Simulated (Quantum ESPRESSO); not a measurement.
Runs of Quantum ESPRESSO 7.5 on VS2. Symmetry: P-3m1, No. 164, trigonal system. Conventional cell: a = 3.270 Å, b = 3.270 Å, c = 5.933 Å, α = 90.00°, β = 90.00°, γ = 120.00°. V (site symmetry -3m) is surrounded by 6 S at 2.36 Å. S (site symmetry 3m) is surrounded by 3 V at 2.36 Å. The cell is a database's computed one.

| task | level | potentials or basis | spin | cell | k mesh | cutoff (eV) | smearing | mixing beta | k mesh for the Wannier functions | iterations | form of the LDA correlation | gap on the mesh (eV) | pressure (GPa) | moment (μB) | largest force (eV/Å) |
| --- | --- | --- | --- | --- | --- | --- | --- | --- | --- | --- | --- | --- | --- | --- | --- |
| Wannier functions | PBE | JTH 2.0 PBE | collinear, ferromagnetic start | as given | 7 × 7 × 4 | 490 | fermi-dirac 0.05 eV | 0.3 | 5 × 5 × 3 | - | - | none | (b) | 0.69 | 0.22 |
| energy-loss spectrum | LDA | PseudoDojo 0.4.1 SR LDA standard | off | as given | 6 × 6 × 3 | 1143 | gaussian 0.272 eV | 0.5 | - | 200 | PW92 | none | (a) | - | 0.25 |
| phonons | LDA | JTH 2.0 LDA | collinear, ferromagnetic start | relaxed | 6 × 6 × 4 | 490 | cold 0.272 eV | 0.3 | - | - | PW92 | none | 0.0 | 0.00 | - |
| energy-loss spectrum | PBEsol | PseudoDojo 0.4.1 SR PBEsol standard | off | as given | 4 × 4 × 2, shifted | 1143 | methfessel-paxton 0.272 eV | 0.5 | - | 200 | - | none | -6.4 | - | 0.01 |

Alike in all rows: the mesh is coarse, so values aren't converged.

Question: Estimate the missing entries.

Answer: (a) -8.6; (b) -0.6.

Caveats: some runs use coarse meshes; the cutoff is low for these files, which shifts pressure and relaxed volume (some runs); this functional lacks dispersion, which binds the layers, so the pressure and a relaxed spacing across them are unreliable (some runs); the Lanczos chain is short for so many electrons, so humps in the spectrum may be artefacts (some runs); the mesh is thin for the phonons of a metal (some runs); the layers were relaxed without a dispersion term, so their spacing and the soft interlayer modes are unreliable (some runs).

A gap of «none» marks a metal or a gap under the smearing width.

Run times: 4 timed runs behind this needed 3.6 to 24 min of wall time each, on one thread of Arm Neoverse V1 or Arm Neoverse V2. Among them: LDA phonon run, 14 min. The hosts were shared with other jobs.
